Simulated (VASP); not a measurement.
A calculation with VASP 6.6.1 of LaZn (native input, structure from a POSCAR):

INCAR

```
  PREC = Accurate
  ENCUT = 520
  EDIFF = 1E-6
  ISMEAR = 0
  SIGMA = 0.1
  LREAL = False
  LASPH = True
  NELM = 80
  ALGO = Fast
  ISIF = 2
  LWAVE = False
  LCHARG = False
  GGA = PE
  NBANDS = 18
```

KPOINTS

```
Automatic mesh
0
Gamma
  7 7 7
```

Contents of POSCAR:

```
LaZn
1.0
    3.7500000000      0.0000000000      0.0000000000
    0.0000000000      3.7500000000      0.0000000000
    0.0000000000      0.0000000000      3.7500000000
La Zn
1 1
Cartesian
    1.8750000000      1.8750000000      1.8750000000
    0.0000000000      0.0000000000      0.0000000000
```

Potentials or basis: VASP PAW PBE potentials, release 64 (La, Zn).

Run with:

```console
$ cat potpaw_PBE.64/La/POTCAR potpaw_PBE.64/Zn/POTCAR > POTCAR
$ mpirun -np 1 vasp_std > vasp.out
```

Q: Write the same calculation in another form: ASE script, structure by space group and Wyckoff sites.

A: As run:

run.py

```python
from ase.calculators.vasp import Vasp
from ase.dft.bandgap import bandgap
from ase.spacegroup import crystal

atoms = crystal(
    ['La', 'Zn'],
    basis=[[0.5, 0.5, 0.5], [0.0, 0.0, 0.0]],
    spacegroup=221,
    setting=1,
    cellpar=[3.75, 3.75, 3.75, 90.0, 90.0, 90.0],
    primitive_cell=True,
)
calc = Vasp(
    directory='calc',
    xc='pbe',
    pp='PBE',
    setups='materialsproject',
    prec='Accurate',
    encut=520,
    ediff=1e-07,
    ismear=0,
    sigma=0.1,
    lreal=False,
    lasph=True,
    nelm=100,
    algo='Normal',
    isif=2,
    lwave=False,
    lcharg=True,
    lelf=True,
    lvhar=True,
    kpts=[7, 7, 7],
    gamma=True,
    nbands=18,
)
atoms.calc = calc

print('energy (eV):', atoms.get_potential_energy())
print('free energy (eV):', atoms.get_potential_energy(force_consistent=True))
print('forces (eV/A):')
print(atoms.get_forces())
print('stress (eV/A^3, Voigt):', atoms.get_stress())
print('Fermi level (eV):', calc.get_fermi_level())
gap, top, bottom = bandgap(calc)
print('band gap (eV):', gap, 'from (spin, k, band)', top, 'to', bottom)
```

Potentials or basis: VASP PAW PBE potentials, release 64 (La, Zn).

Run with:

```bash
$ python run.py
```

Both were run:

|  | native input, structure from a POSCAR | ASE script, structure by space group and Wyckoff sites |
| --- | --- | --- |
| Pressure | 0.7 GPa | 0.7 GPa |
| Band gap on the k mesh | none (metal or under the smearing width) | none (metal or under the smearing width) |

Keys that steer only the numerical path or the files written may differ.

Of two timed runs behind this (PBE single point; inputs of 2 atoms), the shorter took 23 s of wall time and the longer 33 s, on one MPI rank of Intel Xeon Platinum 8375C (Ice Lake). The hosts were shared with other jobs.
